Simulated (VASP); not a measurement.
Set up this calculation in VASP 6.6.1, as the native input.

- Task: single point
- Functional: HSE06
- Potentials or basis: VASP PAW PBE potentials, release 64 (Sn_d, S)
- Cutoff: 520 eV
- k mesh: 4 × 4 × 4
- Occupations: gaussian, width 0.02 eV
- Spin: no spin polarisation
- Grid for exact exchange (PRECFOCK): Fast
- Screening parameter: 0.2 1/A
- Further INCAR settings: ALGO = Normal; EDIFF = 1e-06; NBANDS = 28

SnS:

```
CELL_PARAMETERS angstrom
2.07400 -5.74000 0.00000
2.07400 5.74000 0.00000
0.00000 0.00000 4.17700
ATOMIC_POSITIONS crystal
Sn 0.12000 0.88000 0.75000
Sn 0.88000 0.12000 0.25000
S 0.34900 0.65100 0.75000
S 0.65100 0.34900 0.25000
```

Measurements of this composition are mostly on another form, of space group No. 62.

One way to write it, as run:

POSCAR

```
SnS
1.0
    2.0740000000     -5.7400000000      0.0000000000
    2.0740000000      5.7400000000      0.0000000000
    0.0000000000      0.0000000000      4.1770000000
Sn S
2 2
Direct
    0.1200000000      0.8800000000      0.7500000000
    0.8800000000      0.1200000000      0.2500000000
    0.3490000000      0.6510000000      0.7500000000
    0.6510000000      0.3490000000      0.2500000000
```

INCAR.step1

```
SYSTEM = SnS
PREC = Accurate
ENCUT = 520
EDIFF = 1E-5
ISMEAR = 0
SIGMA = 0.02
LREAL = .FALSE.
LASPH = .TRUE.
NELM = 80
ALGO = Normal
ISIF = 2
LWAVE = .TRUE.
LCHARG = .FALSE.
NBANDS = 28
GGA = PE
```

INCAR.step2

```
SYSTEM = SnS
PREC = Accurate
ENCUT = 520
EDIFF = 1E-6
ISMEAR = 0
SIGMA = 0.02
LREAL = .FALSE.
LASPH = .TRUE.
NELM = 80
ALGO = Normal
ISIF = 2
LWAVE = .FALSE.
LCHARG = .FALSE.
GGA = PE
LHFCALC = .TRUE.
HFSCREEN = 0.2
PRECFOCK = Fast
NBANDS = 28
ISTART = 1
```

KPOINTS

```
regular mesh
0
G
  4 4 4
  0 0 0
```

Potentials or basis: VASP PAW PBE potentials, release 64 (Sn_d, S).

Launch:

```bash
$ cat potpaw_PBE.64/Sn_d/POTCAR potpaw_PBE.64/S/POTCAR > POTCAR
$ cp INCAR.step1 INCAR
$ mpirun -np 1 vasp_std > vasp.out
$ cp INCAR.step2 INCAR
$ mpirun -np 1 vasp_std > vasp.out
```

Results of the run:

```
Pressure               : -3.1 GPa
Largest force          : 0.708 eV/Å
Band gap on the k mesh : 1.24 eV, indirect (least direct gap 1.81 eV)
```

Caveat: the PAW data sets were made with another functional, which shifts forces and pressure a little; spin-orbit coupling is left out, which moves the levels of the heavy elements; the cell was measured hot, at 905 K.

Wall time 64 min on 1 thread of AMD EPYC 9R14 (Zen 4), on a shared host, peak memory 0.37 GiB.
